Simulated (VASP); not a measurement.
SnAs:

```xyz
2
Lattice="0.0000 2.8509 2.8509 2.8509 0.0000 2.8509 2.8509 2.8509 0.0000" Properties=species:S:1:pos:R:3 pbc="T T T"
Sn    0.0000    0.0000    0.0000
As    2.8509    2.8509    2.8509
```

| Item | Value |
| --- | --- |
| Program | VASP 6.6.1 |
| Task | relaxation of cell and atoms |
| Functional | PBE |
| Potentials or basis | VASP PAW PBE potentials, release 64 (Sn_d, As) |
| Cutoff | 600 eV |
| k mesh | 12 × 12 × 12 |
| Occupations | gaussian, width 0.1 eV |
| Spin | no spin polarisation |

At the start: pressure 3.9 GPa; volume 23.17 Å³/atom.

Question: How do energy, volume and symmetry change on relaxing?

Answer: Over 3 steps the energy falls by 15.0 meV/atom and the volume is 24.46 Å³/atom (+5.6 %); space group Fm-3m (No. 225, to 0.05 Å).

The path:
| step | energy change (eV) | largest force (eV/Å) | pressure (GPa) | volume (Å³) |
| --- | --- | --- | --- | --- |
| 1 | 0.0000 | 0.0000 | 3.94 | 46.34 |
| 2 | -0.0230 | 0.0000 | -1.53 | 50.27 |
| 3 | -0.0299 | 0.0000 | 0.01 | 48.91 |

Final structure:
```
CELL_PARAMETERS angstrom
0.00000 2.90269 2.90269
2.90269 0.00000 2.90269
2.90269 2.90269 0.00000
ATOMIC_POSITIONS crystal
Sn 0.00000 0.00000 0.00000
As 0.50000 0.50000 0.50000
```

The PBE cell relaxation behind this (2 atoms in its input) took 59 s on one MPI rank of Intel Xeon Platinum 8559C (Emerald Rapids). Launch command: `mpirun -np 1 vasp_std > vasp.out`. The host was shared with other jobs.
